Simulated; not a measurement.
# GePd: properties at the relaxed cell

One table from this session's results is given with a row withheld; the runs are named, their logs left out.

Method: DFT PBE, scalar-relativistic, plane waves, PAW.

2 further runs of the same task are left out: 2 set aside as unsound or not needed.

### The system as given

Symmetry: Pnma, No. 62, orthorhombic system. Conventional cell: a = 5.874 Å, b = 3.558 Å, c = 6.346 Å, α = 90.00°, β = 90.00°, γ = 90.00°. Around Ge (site symmetry m) lie 6 Pd at 2.52 to 2.68 Å. Pd (site symmetry m) has 6 Ge at 2.52 to 2.68 Å as nearest neighbours.

Coordinates:

```xyz
8
Lattice="5.8741 0.0000 0.0000 0.0000 3.5582 0.0000 0.0000 0.0000 6.3457" Properties=species:S:1:pos:R:3 pbc="T T T"
Ge    4.7809    2.6686    3.6618
Ge    1.0932    0.8895    2.6838
Ge    4.0302    0.8895    0.4890
Ge    1.8439    2.6686    5.8567
Pd    5.8541    2.6686    1.2084
Pd    0.0200    0.8895    5.1373
Pd    2.9571    0.8895    4.3812
Pd    2.9171    2.6686    1.9645
```

It is the result of an earlier relaxation at this level (volume 16.58 Å³/atom; gap on the mesh: none (metal)).

Set-up of the first run:

input.yaml

```yaml
crystal:
  lattice:
    - [5.874116667, 0.0, 0.0]
    - [0.0, 3.5581895009, 0.0]
    - [0.0, 0.0, 6.3456686968]
  atoms:
    - { symbol: Ge, position: [0.8139010295, 0.75, 0.5770593215] }
    - { symbol: Ge, position: [0.1860989705, 0.25, 0.4229406785] }
    - { symbol: Ge, position: [0.6860989705, 0.25, 0.0770593215] }
    - { symbol: Ge, position: [0.3139010295, 0.75, 0.9229406785] }
    - { symbol: Pd, position: [0.9965938423, 0.75, 0.1904256855] }
    - { symbol: Pd, position: [0.0034061577, 0.25, 0.8095743145] }
    - { symbol: Pd, position: [0.5034061577, 0.25, 0.6904256855] }
    - { symbol: Pd, position: [0.4965938423, 0.75, 0.3095743145] }
basis:
  ecutwfc: 420
kpoints:
  mp_grid: { grid: [6, 10, 6] }
hamiltonian:
  xc: pbesol
scf:
  occupations: { method: gaussian, width: 0.1 }
output:
  forces: true
  stress: true
  eigenvalues: true
relax:
  adjacent_minimum: "off"
  f_tol: 0.005
  max_steps: 50
  cell: { stress_tol: 0.05 }
```

Command:

```
$ dft run input.yaml --threads 4 --pin off --max-ram 10240MiB --backend cpu --events-out ev --progress --plain --runs-dir out
```

Steps of the session up to this table: Relaxing with PBEsol; The cell under PBE+D3(BJ); Relaxing with LDA; Relaxing with r2SCAN.

One table of the session follows, with a row left open; its other results are not shown here.

It belongs to the step «Relaxed cells side by side». 

| functional | a (Å) | b (Å) | c (Å) | volume (Å³/atom) |
| --- | --- | --- | --- | --- |
| PBE | 5.874 | 3.558 | 6.346 | 16.58 |
| PBEsol | 5.763 | 3.528 | 6.223 | 15.82 |
| PBE+D3(BJ) | 5.812 | 3.495 | 6.277 | 15.94 |
| LDA | ? | ? | ? | ? |
| r2SCAN | 5.799 | 3.543 | 6.282 | 16.13 |

Q: Estimate the row for LDA from the others.

The run gave: a (Å): 5.700; b (Å): 3.522; c (Å): 6.150; volume (Å³/atom): 15.43. In the column «a (Å)» it is the lowest.

Wall times with 8 atoms in the input, where recorded: PBE+D3(BJ) cell relaxation, 78 s; LDA cell relaxation, 85 s; PBEsol cell relaxation, 96 s; PBE cell relaxation, 2 min; r2SCAN cell relaxation, 2.3 min. They ran on 4 threads of Intel Xeon Platinum 8223CL (Skylake/Cascade Lake) or Intel Xeon at 2.7 GHz. The times give a sense of scale, and aren't a controlled comparison. The hosts were shared, and the program was a development build.
